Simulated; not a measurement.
How far is PAW off for GaSb?

```
Ga Sb
1.0
     0.00000    3.05900    3.05900
     3.05900    0.00000    3.05900
     3.05900    3.05900    0.00000
Ga Sb
1 1
Direct
  0.00000 0.00000 0.00000
  0.75000 0.75000 0.75000
```

Atom numbers follow the list: Ga1, Sb2.

The cell is COD entry 9008847, as deposited and not checked against the literature; nothing was relaxed. It differs from other determinations.

No spin–orbit coupling, which matters for the heavy atoms here.

All numbers are computed: DFT, r2SCAN, PAW with the program's default frozen-core files, scalar-relativistic; DFT, r2SCAN, all-electron LAPW, scalar-relativistic.

For PAW: a Γ-centred 12×12×12 k mesh, Fermi–Dirac smearing of 0.08 eV, cutoff 500 eV, no spin polarisation; the PAW files were made with PBE, and the program remakes their frozen cores for this functional. LAPW targets a basis error of 1 meV/atom. The runs share mesh, smearing and spin set-up. Plane-wave (PAW) pressures include the program's estimate of the Pulay term.

Stress and pressure are positive in compression.

Levels count from the top of the valence band.

PAW results:

| quantity | PAW |
| --- | --- |
| pressure (GPa) | 0.39 |
| band gap (eV) | 0.466 |
| highest filled level at U (eV) | -2.291 |
| lowest empty level at U (eV) | 1.655 |
| highest filled level at X (eV) | -2.691 |
| lowest empty level at X (eV) | 1.132 |
| highest filled level at Γ (eV) | 0.000 |
| lowest empty level at Γ (eV) | 0.466 |

(1) What does full-potential LAPW give for the same quantities?

Results:

(1) 
```csv
quantity,LAPW
pressure (GPa),0.39
band gap (eV),0.475
highest filled level at U (eV),-2.290
lowest empty level at U (eV),1.658
highest filled level at X (eV),-2.690
lowest empty level at X (eV),1.136
highest filled level at Γ (eV),0.000
lowest empty level at Γ (eV),0.475
```

Time and hardware: of two timed runs behind this (inputs of 2 atoms), the shorter took 35 s of wall time and the longer 63 s, on one thread of Arm Neoverse V1. Launch command: `dft run input.yaml --threads 1 --pin off --max-ram 2048MiB --backend cpu --events-out ev --progress --plain --runs-dir out`. The hosts were shared, and the program was a development build.
